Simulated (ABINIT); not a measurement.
# SiRu (P1) in ABINIT: convergence with boxcutmin

Aim: find how far boxcutmin must go before the results for SiRu settle, at PBE. This setting moves, with any that are tied to it; all else stays.

All numbers are computed with ABINIT 10.8.3 (patched build); they aren't measurements. Logs are shortened: lines on timing, memory, paths and dates and some standing lists are left out, and cuts for length are marked. The log counts tension as positive stress, the text compression.

### 1 The cell of the first run

The typed cell holds 2 atoms: a = 2.916 Å, b = 2.916 Å, c = 2.916 Å, α = 90.00°, β = 90.00°, γ = 90.00°.

The cell comes from a database or a generator and needn't be the stable form of this composition.

The cell isn't the ideal one: atoms moved at random, drawn with an rms of 0.05 Å.

### 2 With boxcutmin 1.3

Input file run.abi:

```
pp_dirpath "./"
pseudos "44_Ru_16_2.3_2.5_pbe_n_v1.0.psp8, 14_Si_4_1.9_1.9_pbe_n_v1.0.psp8"

acell 3*1.0
rprim
     5.5106758377     0.0000000000     0.0000000000
     0.0000000000     5.5106758377     0.0000000000
     0.0000000000     0.0000000000     5.5106758377
ntypat 2
znucl 44 14
natom 2
typat 1 2
xred
    -0.0067620000    -0.0127270000    -0.0075110000
     0.4961870000     0.5127190000     0.5097410000
chkprim 0
chksymtnons 0
tolsym 1.0e-6

ecut 22.0

kptopt 1
ngkpt 6 6 6
nshiftk 1
shiftk 0.0 0.0 0.0

ixc 11

nband 14
occopt 7
tsmear 0.1 eV

nstep 100
tolvrs 1.0e-10
boxcutmin 1.3

iomode 3
prtwf 0
prtden 0
prteig 0
prtebands 0
enunit 2
```

Potentials or basis: SPMS NC PBE v1.0.

Launch:

```bash
> abinit run.abi > log 2>&1
```

It took 20 s on 1 thread of Arm Neoverse V1, shared host; peak memory 0.07 GiB.

Results (log left out):

* Free energy: -2860.0446 eV
* Pressure: 7.4 GPa
* Largest force: 0.250 eV/Å
* Band gap on the k mesh: none (metal or under the smearing width)
* Valence electrons inside the program's atomic spheres: Ru 13.00; Si 1.78

### 3 With boxcutmin 1.5

run.abi, as its differences from that of step 2:

```diff
@@ -34,3 +34,3 @@
 tolvrs 1.0e-10
-boxcutmin 1.3
+boxcutmin 1.5
```

Potentials or basis: SPMS NC PBE v1.0.

Launch:

```bash
> abinit run.abi > log 2>&1
```

Run time: 23 s. Hardware: 1 thread of Arm Neoverse V1, shared host; peak memory 0.07 GiB.

Results (log left out):

```
Free energy                                           : -2860.0351 eV
Pressure                                              : 6.8 GPa
Largest force                                         : 0.490 eV/Å
Band gap on the k mesh                                : none (metal or under the smearing width)
Valence electrons inside the program's atomic spheres : Ru 13.02; Si 1.80
```

### 4 With boxcutmin 1.7

run.abi, as its differences from that of step 3:

```diff
@@ -34,3 +34,3 @@
 tolvrs 1.0e-10
-boxcutmin 1.5
+boxcutmin 1.7
```

Launch:

```bash
> abinit run.abi > log 2>&1
```

Wall time 24 s (1 thread of Arm Neoverse V1, shared host); peak memory 0.07 GiB.

Results (log left out):

```yaml
Free_energy: -2860.0344 eV
Pressure: 6.8 GPa
Largest_force: 0.496 eV/Å
Band_gap_on_the_k_mesh: none (metal or under the smearing width)
Valence_electrons_inside_the_program's_atomic_spheres: Ru 13.01; Si 1.79
```

### 5 With boxcutmin 1.85

run.abi, as its differences from that of step 4:

```diff
@@ -34,3 +34,3 @@
 tolvrs 1.0e-10
-boxcutmin 1.7
+boxcutmin 1.85
```

Launch:

```bash
> abinit run.abi > log 2>&1
```

Run time: 30 s. Hardware: 1 thread of Arm Neoverse V1, shared host; peak memory 0.07 GiB.

It converged, with:

* Free energy: -2860.0343 eV
* Pressure: 6.8 GPa
* Largest force: 0.492 eV/Å
* Band gap on the k mesh: none (metal or under the smearing width)
* Valence electrons inside the program's atomic spheres: Ru 13.00; Si 1.79

### 6 With boxcutmin 2

run.abi, as its differences from that of step 5:

```diff
@@ -34,3 +34,3 @@
 tolvrs 1.0e-10
-boxcutmin 1.85
+boxcutmin 2.0
```

Potentials or basis: SPMS NC PBE v1.0.

Launch:

```bash
> abinit run.abi > log 2>&1
```

Run time: 31 s. Hardware: 1 thread of Arm Neoverse V1, shared host; peak memory 0.07 GiB.

It converged, with:

- Free energy: -2860.0343 eV
- Pressure: 6.8 GPa
- Largest force: 0.492 eV/Å
- Band gap on the k mesh: none (metal or under the smearing width)
- Valence electrons inside the program's atomic spheres: Ru 13.00; Si 1.79

### 7 With boxcutmin 2.3

run.abi, as its differences from that of step 6:

```diff
@@ -34,3 +34,3 @@
 tolvrs 1.0e-10
-boxcutmin 2.0
+boxcutmin 2.3
```

Launch:

```bash
> abinit run.abi > log 2>&1
```

It took 43 s on 1 thread of Arm Neoverse V1, shared host; peak memory 0.08 GiB.

The run converged. Its results:

```yaml
Free_energy: -2860.0343 eV
Pressure: 6.8 GPa
Largest_force: 0.492 eV/Å
Band_gap_on_the_k_mesh: none (metal or under the smearing width)
Valence_electrons_inside_the_program's_atomic_spheres: Ru 13.00; Si 1.79
```

### 8 With boxcutmin 2.7

run.abi, as its differences from that of step 7:

```diff
@@ -34,3 +34,3 @@
 tolvrs 1.0e-10
-boxcutmin 2.3
+boxcutmin 2.7
```

Potentials or basis: SPMS NC PBE v1.0.

Launch:

```bash
> abinit run.abi > log 2>&1
```

run.abo:

```text
.Version 10.8.3 of ABINIT
 Symmetries : space group P1 (#  1); Bravais aP (primitive triclinic)
================================================================================
 Values of the parameters that define the memory need of the present run
     intxc =       0    ionmov =       0      iscf =       7    lmnmax =       6
     lnmax =       6     mgfft =      32  mpssoang =       3    mqgrid =    3001
     natom =       2  nloc_mem =       1    nspden =       1   nspinor =       1
    nsppol =       1      nsym =       1    n1xccc =    2501    ntypat =       2
    occopt =       7   xclevel =       2
       mpw =         833          nfft =       32768          nkpt =         112
================================================================================
================================================================================

--------------------------------------------------------------------------------
------------- Echo of variables that govern the present computation ------------
--------------------------------------------------------------------------------
 -outvars: echo values of preprocessed input variables --------
            acell      1.0000000000E+00  1.0000000000E+00  1.0000000000E+00 Bohr
              amu      1.01070000E+02  2.80855000E+01
        boxcutmin      2.70000000E+00
          chkprim           0
      chksymtnons           0
             ecut      2.20000000E+01 Hartree
           enunit           2
                       outvar_i_n : Printing only first  50 k-points.
              ixc          11
                       outvar_i_n : Printing only first  50 k-points.
         kptrlatt        6    0    0      0    6    0      0    0    6
          kptrlen      3.30640550E+01
            natom           2
            nband          14
            ngfft          32      32      32
             nkpt         112
            nstep         100
             nsym           1
           ntypat           2
                       prtocc : prtvol=0, do not print more k-points.
[... 166 lines left out ...]
   2.00000    2.00000    0.00000    0.00000    0.00000    0.00000
 prteigrs : prtvol=0 or 1, do not print more k-points.

 Fermi (or HOMO) energy (eV) =  14.98383   Average Vxc (eV)= -13.38380
 Eigenvalues (   eV  ) for nkpt= 112  k points:
 kpt#   1, nband= 14, wtk=  0.00463, kpt=  0.0000  0.0000  0.0000 (reduced coord)
 -58.42650  -28.41610  -28.41447  -28.40617    1.28017    9.27767    9.28034   13.49436
  13.52150   13.53721   17.17920   17.18219   17.20241   23.86291
 prteigrs : prtvol=0 or 1, do not print more k-points.

--- !EnergyTerms
iteration_state     : {dtset: 1, }
comment             : Components of total free energy in Hartree
kinetic             :  3.29084136564449E+01
hartree             :  2.07424934478033E+01
xc                  : -1.85535031399115E+01
Ewald energy        : -7.93130429945576E+01
psp_core            :  3.87859212895083E+00
local_psp           : -7.25816293358361E+01
non_local_psp       :  7.81447879687772E+00
internal            : -1.05104197440229E+02
'-kT*entropy'       : -1.23734812456173E-04
total_energy        : -1.05104321175041E+02
total_energy_eV     : -2.86003427961568E+03
band_energy         : -6.24885433862164E+00
...

 Cartesian components of stress tensor (hartree/bohr^3)
  sigma(1 1)= -2.33533498E-04  sigma(3 2)= -3.68292574E-05
  sigma(2 2)= -2.27212098E-04  sigma(3 1)= -4.39132394E-06
  sigma(3 3)= -2.30530938E-04  sigma(2 1)= -6.39040515E-06

-Cartesian components of stress tensor (GPa)         [Pressure=  6.7794E+00 GPa]
- sigma(1 1)= -6.87079274E+00  sigma(3 2)= -1.08355416E+00
- sigma(2 2)= -6.68481072E+00  sigma(3 1)= -1.29197211E-01
- sigma(3 3)= -6.78245437E+00  sigma(2 1)= -1.88012210E-01

== END DATASET(S) ==============================================================
================================================================================

 -outvars: echo values of variables after computation  --------
            acell      1.0000000000E+00  1.0000000000E+00  1.0000000000E+00 Bohr
           etotal     -1.0510432118E+02
            fcart      9.2111178936E-04  7.8770561130E-03  5.3709990181E-03
                      -9.2111178936E-04 -7.8770561130E-03 -5.3709990181E-03
            rprim      5.5106758377E+00  0.0000000000E+00  0.0000000000E+00
                       0.0000000000E+00  5.5106758377E+00  0.0000000000E+00
                       0.0000000000E+00  0.0000000000E+00  5.5106758377E+00
           strten     -2.3353349844E-04 -2.2721209822E-04 -2.3053093824E-04
                      -3.6829257385E-05 -4.3913239412E-06 -6.3904051453E-06
           xangst     -1.9718830948E-02 -3.7113511014E-02 -2.1903007875E-02
                       1.4469428529E+00  1.4951522160E+00  1.4864679985E+00
             xred     -6.7620000000E-03 -1.2727000000E-02 -7.5110000000E-03
                       4.9618700000E-01  5.1271900000E-01  5.0974100000E-01
 Calculation completed.
```

Run time: 46 s. Hardware: 1 thread of Arm Neoverse V1, shared host; peak memory 0.07 GiB.

What came out:

* Free energy: -2860.0343 eV
* Pressure: 6.8 GPa
* Largest force: 0.493 eV/Å
* Band gap on the k mesh: none (metal or under the smearing width)
* Valence electrons inside the program's atomic spheres: Ru 13.00; Si 1.79

### 9 Summary

| boxcutmin | energy less the tightest run, at zero smearing (meV/atom) | pressure (GPa) | largest force (eV/Å) | SCF cycles | CPU time (s) | peak memory (GiB) |
| --- | --- | --- | --- | --- | --- | --- |
| 1.3 | -5.14 | 7.40 | 0.250 | 9 | 20 | 0.07 |
| 1.5 | -0.43 | 6.81 | 0.490 | 9 | 23 | 0.07 |
| 1.7 | -0.07 | 6.79 | 0.496 | 9 | 24 | 0.07 |
| 1.85 | 0.00 | 6.78 | 0.492 | 9 | 30 | 0.07 |
| 2 | 0.00 | 6.78 | 0.492 | 9 | 31 | 0.07 |
| 2.3 | 0.00 | 6.78 | 0.492 | 9 | 43 | 0.08 |
| 2.7 | 0.00 | 6.78 | 0.493 | 9 | 46 | 0.07 |

Against the tightest run, the energy stays within 1 meV/atom from 1.5 on; the pressure stays within 0.1 GPa from 1.5 on; the largest force stays within 0.005 eV/Å from 1.5 on. The tightest run that finished is the yardstick and may itself not be fully converged.
